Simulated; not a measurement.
Deforming CdTe

```
CELL_PARAMETERS angstrom
3.06529 -3.09461 0.00000
3.06529 3.09461 0.00000
0.00000 0.00000 6.09065
ATOMIC_POSITIONS crystal
Cd 0.27703 0.72297 0.75000
Cd 0.72297 0.27703 0.25000
Te 0.76614 0.23386 0.75000
Te 0.23386 0.76614 0.25000
```

Atom numbers follow the list: Cd1, Cd2, Te3, Te4.

The conventional cell has a = 6.131 Å, b = 6.189 Å, c = 6.091 Å, α = 90.00°, β = 90.00°, γ = 90.00°. Cd (atom 1) has 6 Te at 3.03 to 3.16 Å as nearest neighbours. Te (atom 3) is surrounded by 6 Cd at 3.03 to 3.16 Å.

The cell is the one relaxed in the Materials Project (mp-1066480), not relaxed further here; entries there can be hypothetical.

No spin–orbit coupling, which matters for the heavy atoms here.

All numbers below come from DFT, PBEsol, all-electron PAW with datasets made for the crystal, scalar-relativistic.

Sampling and basis: a Γ-centred 9×9×6 k mesh, Fermi–Dirac smearing of 0.05 eV, cutoff 240 eV (chosen by the program for this cell), no spin polarisation.

The unchanged cell is at -3.21 GPa.

In a metal, stresses and small energies carry noise from the k mesh.

x, y and z are the Cartesian axes of the cell as listed; fractional coordinates follow a strain, and an engineering shear is twice the off-diagonal strain component.

With equal xy, yz and zx engineering shear strains of -3 %: energy change +3 meV/atom; stress change (xx, yy, zz, yz, xz, xy) 0.03, 0.02, 0.01, 0.49, 0.48, 0.46 GPa, compression positive.

(1) With this change (equal xy, yz and zx engineering shear strains of -1 %), what becomes of the energy and stress?

(2) With this change (equal xy, yz and zx engineering shear strains of +2 %), what becomes of the energy and stress?

(3) With this change (equal xy, yz and zx engineering shear strains of -2 %), what becomes of the energy and stress?

(4) With this change (equal xy, yz and zx engineering shear strains of +1 %), what becomes of the energy and stress?

(5) With this change (equal xy, yz and zx engineering shear strains of +3 %), what becomes of the energy and stress?

Results:

(1) Energy change under 1 meV/atom; stress change (xx, yy, zz, yz, xz, xy) 0.00, 0.00, 0.00, 0.16, 0.16, 0.15 GPa, compression positive.

(2) Energy change +1 meV/atom; stress change (xx, yy, zz, yz, xz, xy) 0.02, 0.01, 0.00, -0.32, -0.31, -0.30 GPa, compression positive.

(3) Energy change +2 meV/atom; stress change (xx, yy, zz, yz, xz, xy) 0.01, 0.01, 0.00, 0.33, 0.32, 0.30 GPa, compression positive.

(4) Energy change under 1 meV/atom; stress change (xx, yy, zz, yz, xz, xy) 0.00, 0.00, 0.00, -0.16, -0.16, -0.15 GPa, compression positive.

(5) Energy change +3 meV/atom; stress change (xx, yy, zz, yz, xz, xy) 0.03, 0.02, 0.01, -0.49, -0.48, -0.46 GPa, compression positive.

Cost: 7 timed runs behind this (inputs of 4 atoms) took 21 to 49 s of wall time each (median 42 s), on one thread of various Intel Xeon processors. Launch command: `dft run input.yaml --threads 1 --pin off --max-ram 6144MiB --backend cpu --events-out ev --progress --plain --runs-dir out`. The hosts were shared, so the times are rough. The program was a development build.
